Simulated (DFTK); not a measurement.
Input of a DFTK 0.8.2 run:

Contents of run.jl:

```julia
using DFTK
using PseudoPotentialData
using Unitful, UnitfulAtomic
using LinearAlgebra, Printf
include("save.jl")
disable_threading()

# lattice vectors are the columns
lattice = austrip(1u"Å") * [        5.1487            0.0  -0.8477618041;
                      0.0         5.2023            0.0;
                      0.0            0.0   5.2551587544]
symbols   = [:Zr, :Zr, :Zr, :Zr, :O, :O, :O, :O, :O, :O, :O, :O]
positions = [[0.2762, 0.4603, 0.709],
             [0.7238, 0.9603, 0.791],
             [0.7238, 0.5397, 0.291],
             [0.2762, 0.0397, 0.209],
             [0.0694, 0.1685, 0.8463],
             [0.9306, 0.6685, 0.6537],
             [0.9306, 0.8315, 0.1537],
             [0.0694, 0.3315, 0.3463],
             [0.449, 0.7441, 0.9792],
             [0.551, 0.2441, 0.5208],
             [0.551, 0.2559, 0.0208],
             [0.449, 0.7559, 0.4792]]
pseudopotentials = PseudoFamily("dojo.nc.sr.pbesol.v0_4_1.standard.upf")
elements = Dict(s => ElementPsp(s, pseudopotentials) for s in unique(symbols))
atoms    = [elements[s] for s in symbols]

build_model(lattice, positions; symmetries=true) =
    model_DFT(lattice, atoms, positions;
              functionals=PBEsol(),
              temperature=austrip(0.05u"eV"),
              smearing=Smearing.FermiDirac(),
              symmetries)
Ecut  = 42.0  # hartree
kgrid = [5, 5, 5]
tol   = 1e-6
to_GPa = ustrip(uconvert(u"GPa", 1u"hartree/bohr^3"))

model = build_model(lattice, positions)
basis = PlaneWaveBasis(model; Ecut, kgrid)
display(basis)
scfres = self_consistent_field(basis;
                               tol,
                               nbandsalg=AdaptiveBands(model; n_bands_converge=60))
display(scfres.energies)
@printf "Fermi level: %.6f eV\n" ustrip(auconvert(u"eV", something(scfres.εF, NaN)))
forces = compute_forces_cart(scfres)
println("Forces (eV/Å)")
for (s, f) in zip(symbols, forces)
    @printf "%-3s %12.6f %12.6f %12.6f\n" s ustrip.(auconvert.(u"eV/Å", f))...
end
stress = compute_stresses_cart(scfres)
println("Stress (GPa)")
display(round.(stress * to_GPa; digits=4))
println("Levels at the first k-point (eV): ", round.(ustrip.(auconvert.(u"eV", scfres.eigenvalues[1][1:scfres.n_bands_converge])); digits=4))
save_scf!(scfres; forces, stress)
```

Potentials or basis: dojo.nc.sr.pbesol.v0_4_1.standard.upf (PBEsol).

The run is started by

```sh
$ julia --threads=1 run.jl  # save.jl only writes the numbers to a file and isn't shown; printed stress counts tension as positive; times include loading and compiling
```

(1) Predict the largest force.

(2) Predict the band gap on the k mesh.

Results:

(1) 0.153 eV/Å.

(2) 3.62 eV, indirect (least direct gap 3.68 eV).

Caveat: an odd mesh through Γ misses points on the zone boundary, where band edges often lie.

The gap isn't set beside the measured one, since this odd mesh misses points on the zone boundary.

Cost: a run of the PBEsol single point behind this (12 atoms in its input) took 75 min of wall time on one thread of Intel Xeon at 2.5 GHz (Skylake/Cascade Lake). The host was shared with other jobs.
